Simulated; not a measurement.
Crystal: MgTe.

```
Te Mg
1.0
     0.00000    2.97240    2.97240
     2.97240    0.00000    2.97240
     2.97240    2.97240    0.00000
Te Mg
1 1
Direct
  0.50000 0.50000 0.50000
  0.00000 0.00000 0.00000
```

The cell comes from a database or a generator and needn't be the stable form of this composition.

Base run:

* Program: an electronic-structure code
* Functional: LDA
* Potentials or basis: all-electron LAPW, scalar-relativistic
* Cutoff: 169 eV (chosen from the basis error)
* Basis error allowed: 0.001 eV/atom
* k mesh: 8 × 8 × 8
* Occupations: fermi-dirac, width 0.05 eV
* Spin: no spin polarisation

Its results: band gap on the k mesh 0.36 eV, indirect (least direct gap 2.01 eV); pressure -2.4 GPa.

Question: The run is repeated on the same cell with these changes: functional from LDA to PBEsol. What comes out?

Answer: Band gap on the k mesh 0.44 eV, indirect (least direct gap 2.12 eV); pressure -0.9 GPa.

PBEsol binds less tightly than LDA, so the same cell stands under more pressure.

Caveats: spin-orbit coupling is left out, which moves the levels of the heavy elements.

Wall times with 2 atoms in the input: PBEsol band structure, 6 s; LDA band structure, 6.3 s. They ran on one thread of AMD EPYC 7R43 (Zen 3). The times give a sense of scale, and aren't a controlled comparison. The hosts were shared, and the program was a development build.
